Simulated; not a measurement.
All cells below were computed with PBE (plane-wave PAW, no spin polarisation, atoms fixed as given).

Question: Which of them gave these results: gap on the mesh 0.48 eV, pressure 0.4 GPa, largest force 0.36 eV/Å, largest positive Bader charge +1.36 e?
A.
SrGaSnH (420 eV, 7×7×5 mesh on the cell that ran, as a rule the primitive one, gaussian 0.0285 eV)
Space group P3m1 (No. 156). a = 4.483 Å, b = 4.483 Å, c = 5.078 Å, α = 90.00°, β = 90.00°, γ = 120.00°
```json
{"atom": "H", "site": "1a", "symmetry": "3m.", "x": "0.0000", "y": "0.0000", "z": "0.9640"}
{"atom": "Sn", "site": "1b", "symmetry": "3m.", "x": "0.3333", "y": "0.6667", "z": "0.4465"}
{"atom": "Ga", "site": "1a", "symmetry": "3m.", "x": "0.0000", "y": "0.0000", "z": "0.6164"}
{"atom": "Sr", "site": "1c", "symmetry": "3m.", "x": "0.6667", "y": "0.3333", "z": "0.0000"}
```
B.
K2TeBr6 (420 eV, 4×4×4 mesh on the cell that ran, as a rule the primitive one, fermi-dirac 0.1 eV)
```cif
data_structure
_symmetry_space_group_name_H-M 'Fm-3m'
_symmetry_Int_Tables_number 225
_cell_length_a 10.8699
_cell_length_b 10.8699
_cell_length_c 10.8699
_cell_angle_alpha 90.000
_cell_angle_beta 90.000
_cell_angle_gamma 90.000
_cell_volume 1284.34
loop_
_atom_site_label
_atom_site_type_symbol
_atom_site_symmetry_multiplicity
_atom_site_Wyckoff_symbol
_atom_site_fract_x
_atom_site_fract_y
_atom_site_fract_z
_atom_site_occupancy
Br1 Br 24 e 0.24820 0.00000 0.00000 1
Te1 Te 4 a 0.00000 0.00000 0.00000 1
K1 K 8 c 0.25000 0.75000 0.75000 1
```
C.
GeCl2 (420 eV, 8×8×5 mesh on the cell that ran, as a rule the primitive one, fermi-dirac 0.031 eV)
Space group P-6m2 (No. 187). a = 3.659 Å, b = 3.659 Å, c = 5.926 Å, α = 90.00°, β = 90.00°, γ = 120.00°
```json
{"atom": "Ge", "site": "1a", "symmetry": "-6m2", "x": "0.0000", "y": "0.0000", "z": "0.0000"}
{"atom": "Cl", "site": "2i", "symmetry": "3m.", "x": "0.6667", "y": "0.3333", "z": "0.2500"}
```

Answer: A. The others gave K2TeBr6: gap 2.00 eV, 0.8 GPa; GeCl2: gap 2.38 eV, 11.3 GPa.

Origins: K2TeBr6, a database entry at a rescaled volume; SrGaSnH, a known structure type with other elements, at an estimated volume; GeCl2, a known structure type with other elements, at an estimated volume. Caveats for one or more cells: no spin-orbit coupling, which can shift this gap by tenths of an eV; the mesh misses a band edge that the path finds.

Timing: 3 timed runs behind this (inputs of 3 to 9 atoms) needed 18 to 54 s of wall time each, on one thread (processor not recorded). The program was a development build.
